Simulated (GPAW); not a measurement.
# GaAs (P6_3mc) in GPAW: a series of runs

One crystal, GaAs, is run at these levels: PBE, TPSS; tasks: single point, relaxation of cell and atoms.

All numbers are computed with GPAW 26.7.0; they aren't measurements. Logs are shortened: lines on timing, memory, paths and dates and some standing lists are left out, and cuts for length are marked. The log counts tension as positive stress, the text compression.

**1. The structure**

Symmetry: P6_3mc, No. 186, hexagonal system. Conventional cell: a = 3.994 Å, b = 3.994 Å, c = 6.586 Å, α = 90.00°, β = 90.00°, γ = 120.00°. As (site symmetry 3m) is surrounded by 4 Ga at 2.45 to 2.46 Å. Around Ga (site symmetry 3m) lie 4 As at 2.45 to 2.46 Å.

Measurements of this composition are mostly on another form, of space group No. 216.

**2. Single point, PBE**

The input, run.py:

```python
from ase.dft.bandgap import bandgap
from ase.io import read, write
from ase.units import GPa
from gpaw import GPAW, PW

atoms = read('GaAs.cif')

calc = GPAW(mode=PW(400),
            xc='PBE',
            kpts={'size': (6, 6, 4), 'gamma': True},
            occupations={'name': 'fermi-dirac', 'width': 0.05},
            nbands=18,
            convergence={'density': 1e-05, 'energy': 1e-05},
            maxiter=80,
            txt='gpaw.txt')
atoms.calc = calc
energy = atoms.get_potential_energy()
forces = atoms.get_forces()
stress = atoms.get_stress()
calc.write('gs.gpw')
write('result.traj', atoms)
print(f'Energy: {energy:.6f} eV')
print('Forces (eV/A):')
print(forces.round(4))
print('Stress (GPa):', (stress / GPa).round(3))
print('Fermi level:', round(calc.get_fermi_level(), 4), 'eV')
print(f'Gap: {bandgap(calc)[0]:.4f} eV, direct: {bandgap(calc, direct=True)[0]:.4f} eV')
```

The input, GaAs.cif:

```cif
data_GaAs
_cell_length_a 3.99359044
_cell_length_b 3.99359044
_cell_length_c 6.58610919
_cell_angle_alpha 90.00000000
_cell_angle_beta 90.00000000
_cell_angle_gamma 120.00000000
_space_group_name_H-M_alt 'P6_3mc'
_space_group_name_Hall 'P 6c -2c'
_space_group_IT_number 186
loop_
_space_group_symop_operation_xyz
'x,y,z'
'x-y,x,z+1/2'
'-y,x-y,z'
'-x,-y,z+1/2'
'-x+y,-x,z'
'y,-x+y,z+1/2'
'y,x,z+1/2'
'x,x-y,z'
'x-y,-y,z+1/2'
'-y,-x,z'
'-x,-x+y,z+1/2'
'-x+y,y,z'
loop_
_atom_site_label
_atom_site_type_symbol
_atom_site_symmetry_multiplicity
_atom_site_Wyckoff_symbol
_atom_site_fract_x
_atom_site_fract_y
_atom_site_fract_z
_atom_site_occupancy
As1 As 2 b 0.6666666667 0.3333333333 0.8740159000 1
Ga1 Ga 2 b 0.6666666667 0.3333333333 0.4999841000 1
```

Potentials or basis: GPAW PAW data sets (gpaw-data 1.2.1), pw.

Launch:

```sh
$ OMP_NUM_THREADS=1 python run.py
```

gpaw.txt:

```text
__  _  _
 | _ |_)|_||  |
 |__||  | ||/\| - 26.7.0

Input parameters:
  mode=PW(ecut=400.0),
  convergence={'density': 1e-05, 'energy': 1e-05},
  kpts=MonkhorstPack(size=(6, 6, 4), gamma=True),
  maxiter=80,
  nbands=18,
  occupations=Occupations(name='fermi-dirac', width=0.05),
  xc=XC(name='PBE')

Diagonalizing LCAO Hamiltonian
Converting LCAO to pw mode

        Ga
            As

            Ga
        As

Atoms  # Å, Bohr magnetons
|   | symbol |        x |        y |        z |    initial magnetic moments |
|---|--------|----------|----------|----------|-----------------------------|
| 0 |     As | 1.996795 | 1.152850 | 5.756364 | ( 0.0000,  0.0000,  0.0000) |
| 1 |     As | 0.000000 | 2.305701 | 2.463310 | ( 0.0000,  0.0000,  0.0000) |
| 2 |     Ga | 1.996795 | 1.152850 | 3.292950 | ( 0.0000,  0.0000,  0.0000) |
| 3 |     Ga | 0.000000 | 2.305701 | 6.586004 | ( 0.0000,  0.0000,  0.0000) |

Unit cell  # Å
| periodic |         x |        y |        z |  lengths |     angles |
|----------|-----------|----------|----------|----------|------------|
|      yes |  3.993590 | 0.000000 | 0.000000 | 3.993590 |  90.000000 |
|      yes | -1.996795 | 3.458551 | 0.000000 | 3.993590 |  90.000000 |
|      yes |  0.000000 | 0.000000 | 6.586109 | 6.586109 | 120.000000 |

Number of symmetries: 6
Symmetry operations  # r_c * U_cc + t_c -> r_c
|   | kind |            matrix            |
|---|------|------------------------------|
| 0 |  σ   |  1, 1, 0,  0,-1, 0,  0, 0, 1 |
| 1 |  E   |  1, 0, 0,  0, 1, 0,  0, 0, 1 |
| 2 |  C3  |  0, 1, 0, -1,-1, 0,  0, 0, 1 |
| 3 |  σ   |  0,-1, 0, -1, 0, 0,  0, 0, 1 |
| 4 |  σ   | -1, 0, 0,  1, 1, 0,  0, 0, 1 |
| 5 |  C3  | -1,-1, 0,  1, 0, 0,  0, 0, 1 |

BZ-sampling:
  Number of BZ points: 144
  Number of IBZ points: 24

  Monkhorst-Pack size: [6, 6, 4]
  Monkhorst-Pack shift: [0.08333333333333333, 0.08333333333333333, 0.125]

K-points  # in reciprocal-cell coordinates
|     |                                coordinates |     weight |
|-----|--------------------------------------------|------------|
|   0 | (  0.00000000,   0.00000000,   0.00000000) | 0.00694444 |
|   1 | (  0.00000000,   0.00000000,   0.25000000) | 0.01388889 |
|   2 | (  0.00000000,   0.00000000,   0.50000000) | 0.00694444 |
|   3 | (  0.16666667,   0.00000000,  -0.25000000) | 0.04166667 |
|   4 | (  0.16666667,   0.00000000,   0.00000000) | 0.04166667 |
|   5 | (  0.16666667,   0.00000000,   0.25000000) | 0.04166667 |
|   6 | (  0.16666667,   0.00000000,   0.50000000) | 0.04166667 |
|   7 | (  0.33333333,  -0.16666667,   0.00000000) | 0.04166667 |
|   8 | (  0.33333333,  -0.16666667,   0.25000000) | 0.08333333 |
|   9 | (  0.33333333,  -0.16666667,   0.50000000) | 0.04166667 |
| ... |                                            |            |
|  23 | (  0.50000000,   0.50000000,   0.50000000) | 0.02083333 |

Plane wave coefficients: 1677
Cutoff: 400.0 eV

Spin-components: 1 (collinear spins)
Bands:           18
Projectors:      20
Spin-degeneracy: 2
Datatype:        complex128

Density:
  Valence electrons: 16.0
  Components: 1
  Grid points: [20 20 32]
  Charge: 0.0  # |e|

Potential:
  Grid points: [20 20 32]

species:
  As:
    name:    Arsenic
    Z:       33.0
    valence: 5
    core:    28
    charge:  0.0  # [|e|]
    compensation charges:
      type: gauss
      rc: 0.33  # [Å]
      lmax: 2
    cutoffs:
      filter: 1.87  # [Å]
      core: 2.96  # [Å]
    projectors
    | kind |    occ | energy [eV] | rcut [Å] |
    |------|--------|-------------|----------|
    |   4s |  2.000 |     -14.487 |    1.058 |
    |   4p |  3.000 |      -5.196 |    1.058 |
    |    s |        |      12.725 |    1.058 |
    |    p |        |      22.016 |    1.058 |
    |    d |        |       0.000 |    1.058 |

    Using partial waves for As as LCAO basis

  Ga:
    name:    Gallium
    Z:       31.0
    valence: 3
    core:    28
    charge:  0.0  # [|e|]
    compensation charges:
      type: gauss
      rc: 0.37  # [Å]
      lmax: 2
    cutoffs:
      filter: 2.06  # [Å]
      core: 4.17  # [Å]
    projectors
    | kind |    occ | energy [eV] | rcut [Å] |
    |------|--------|-------------|----------|
    |   4s |  2.000 |      -8.945 |    1.164 |
    |   4p |  1.000 |      -2.580 |    1.164 |
    |    s |        |      18.266 |    1.164 |
    |    p |        |      24.631 |    1.164 |
    |    d |        |       0.000 |    1.164 |

    Using partial waves for Ga as LCAO basis

Reference energy: -228775.290258  # eV

eigensolver:
  PPCG
  Converge bands: occupied
  niter=2

density mixing:
  MSR1-Mixer
  Pratt-step length: 0.05
  Maximum mixing coefficient: 0.75
  Old densities: 10
  SVD Regularization: 0.005
  Good broyden scale: 1.0
  Trust region scale: 1.0
  Backstep threshold: 4.0
  History deletion threshold: 6.0
  Fourier metric: weight=20.0, sigma=0.015

occupation numbers:
  Fermi-Dirac:
    width: 0.0500  # eV

poisson solver:
  ecut: 3200.0  # eV

xc functional:
  name: PBE with 2 nearest neighbor stencil

convergence criteria:
- Maximum integral of absolute [dens]ity change: 1e-05 electrons / valence electron
- Maximum [total energy] change in last 3 cyles: 1e-05 eV / valence electron
- Maximum integral of absolute [eigenst]ate change: 4e-08 eV^2 / valence electron
maximum number of iterations: 80

SCF iterations
|iter     | |      energy | eigst |  dens |
|---------|-|-------------|-------|-------|
|iter:   1| |  -16.593490 | -0.66 |       |
|iter:   2| |  -16.558187 | -2.97 | -0.89 |
|iter:   3| |  -16.406462 | -2.12 | -0.92 |
|iter:   4| |  -16.410032 | -3.77 | -1.52 |
|iter:   5| |  -16.410601 | -4.63 | -2.04 |
|iter:   6| |  -16.410649 | -5.90 | -2.78 |
|iter:   7| |  -16.410651c| -7.28 | -3.53 |
|iter:   8| |  -16.410651c| -8.26c| -4.09 |
|iter:   9| |  -16.410651c| -8.61c| -4.89 |
|iter:  10| |  -16.410651c| -9.18c| -5.35c|

Converged in 10 steps
Energy contributions relative to reference atoms: (reference = -228775.290258)

Energy contributions:
  Kinetic:          51.894094
  Coulomb:         -45.876880
  Zero:              0.035992
  External:          0.000000
  Xc:              -22.463826
  Entropy:          -0.000061
  Spinorbit:         0.000000
  ----------------------------
  Free energy:     -16.410682
  Extrapolated:    -16.410651

dipole moment: (-0.000031, -0.000061, 20.740192)  # |e|*Ang

Fermi level: 5.240
Eigenvalues  # (at kpt = [0.000, 0.000, 0.000])
| band index |      eig [eV] | occ [0-2] |
|------------|---------------|-----------|
|          0 |        -7.803 |     2.000 |
|          1 |        -6.200 |     2.000 |
|          2 |        -1.726 |     2.000 |
|          3 |         3.710 |     2.000 |
|          4 |         3.710 |     2.000 |
|          5 |         4.770 |     2.000 |
[... 8 lines left out ...]
|         14 |        10.378 |     0.000 |
|         15 |        12.285 |     0.000 |
|        ... |               |           |
|         17 |        12.988 |     0.000 |

Gap: 0.535 eV
Transition (v -> c):
  (s=0, k=0, n=7, [0.00, 0.00, 0.00]) -> (s=0, k=0, n=8, [0.00, 0.00, 0.00])
No difference between direct/indirect transitions

Forces  # eV/Ang
|        x |        y |        z |
|----------|----------|----------|
|  0.00000 |  0.00000 | -0.02164 |  # As   0
|  0.00000 |  0.00000 | -0.02176 |  # As   1
| -0.00000 |  0.00000 |  0.02164 |  # Ga   2
|  0.00000 | -0.00000 |  0.02172 |  # Ga   3

Stress tensor  # eV/Ang^3
|         x |         y |         z |
|-----------|-----------|-----------|
| -0.024098 |  0.000000 |  0.000000 |
|  0.000000 | -0.024098 | -0.000000 |
|  0.000000 | -0.000000 | -0.022195 |

# Writing to gs.gpw (mode='')
```

Wall time 12 s (1 thread of Arm Neoverse V1, shared host); peak memory 0.16 GiB.

These settings aren't checked as converged: the numbers below hold their error.

Results:

```
Free energy            : -16.4107 eV
Pressure               : 3.8 GPa
Largest force          : 0.022 eV/Å
Band gap on the k mesh : 0.53 eV, direct
```

Caveat: the cutoff is short for stress and forces, so pressures can be off by a GPa or more.

**3. Relaxation of cell and atoms, TPSS, target pressure -1 GPa, at which the enthalpy is minimised**

The input, run.py:

```python
from ase.filters import FrechetCellFilter
from ase.io import read, write
from ase.optimize import FIRE
from ase.units import GPa
from gpaw import GPAW, PW

atoms = read('GaAs.xyz')

calc = GPAW(mode=PW(600),
            xc='MGGA_X_TPSS+MGGA_C_TPSS',
            kpts={'size': (6, 6, 3), 'gamma': True},
            occupations={'name': 'fermi-dirac', 'width': 0.05},
            nbands=18,
            convergence={'density': 1e-06, 'energy': 1e-06, 'eigenstates': 1e-10},
            eigensolver='davidson',
            maxiter=150,
            txt='gpaw.txt')
atoms.calc = calc
opt = FIRE(FrechetCellFilter(atoms, scalar_pressure=-1 * GPa), trajectory='relax.traj', logfile='-')
done = opt.run(fmax=0.05, steps=40)
calc.write('gs.gpw')
write('result.traj', atoms)
print('Converged:', done)
print('Cell:', atoms.cell.cellpar().round(4))
print('Volume:', round(atoms.get_volume(), 4))
print(atoms.get_scaled_positions().round(5))
```

The input, GaAs.xyz:

```xyz
4
Lattice="3.9935904432 0.0000000000 0.0000000000 -1.9967952216 3.4585507761 0.0000000000 0.0000000000 0.0000000000 6.5861091900" Properties=species:S:1:pos:R:3 pbc="T T T"
As     1.9967952218      1.1528502586      5.7563641512
As    -0.0000000002      2.3057005175      2.4633095562
Ga     1.9967952218      1.1528502586      3.2929498759
Ga    -0.0000000002      2.3057005175      6.5860044709
```

Potentials or basis: GPAW PAW data sets (gpaw-data 1.2.1), pw.

Launch:

```sh
$ OMP_NUM_THREADS=1 python run.py
```

Run time: 8.4 min. Hardware: 1 thread of Arm Neoverse V1, shared host; peak memory 0.54 GiB.

The run converged. Its results:

* Free energy: -45.9595 eV
* Relaxed volume: 23.91 Å³/atom
* Relaxed cell: a = 4.062 Å, b = 4.062 Å, c = 6.691 Å, α = 90.00°, β = 90.00°, γ = 120.00°
* Space group after relaxing (to 0.05 Å): P6_3mc (No. 186)
* Energy change on relaxing (the enthalpy is what falls): -6.9 meV/atom
* Ionic steps: 6
* Pressure after relaxing: -0.7 GPa
* Largest force after relaxing: 0.020 eV/Å
* Band gap on the k mesh: 0.30 eV, direct

Forces on the atoms (eV/Å):
```
As   0.000  0.000  0.020
As   0.000  0.000  0.020
Ga   0.000  0.000 -0.020
Ga   0.000  0.000 -0.020
```

The path:
```tsv
step	energy change (eV)	largest force (eV/Å)	pressure (GPa)	volume (Å³)
1	0.0000	0.0196	2.77	90.97
2	-0.0060	0.0133	2.46	91.33
3	-0.0156	0.0025	1.87	92.04
4	-0.0249	0.0095	1.09	93.04
5	-0.0298	0.0185	0.19	94.27
6	-0.0275	0.0203	-0.72	95.63
```

Final structure:
```xyz
4
Lattice="4.0624 0.0000 0.0000 -2.0312 3.5181 0.0000 0.0000 0.0000 6.6913" Properties=species:S:1:pos:R:3 pbc="T T T"
As    2.0312    1.1727    5.8476
As    0.0000    2.3454    2.5019
Ga    2.0312    1.1727    3.3463
Ga    0.0000    2.3454    6.6920
```

Levels at points of the mesh, in eV from the valence-band top:
```tsv
k point	band 5	band 6	band 7	band 8	band 9	band 10	band 11	band 12
(0.00, 0.00, 0.00)	-1.18	-0.18	0.00	0.00	0.30	0.70	3.62	3.62
(0.50, 0.50, 0.00)	-3.91	-2.57	-2.28	-1.15	1.43	2.29	3.86	4.66
```

Caveat: the real-space grid changes only in steps as the cell moves; the PAW data sets were made with another functional, which shifts forces and pressure a little. TPSS opens gaps a little over a GGA but as a rule still falls short of measured ones.
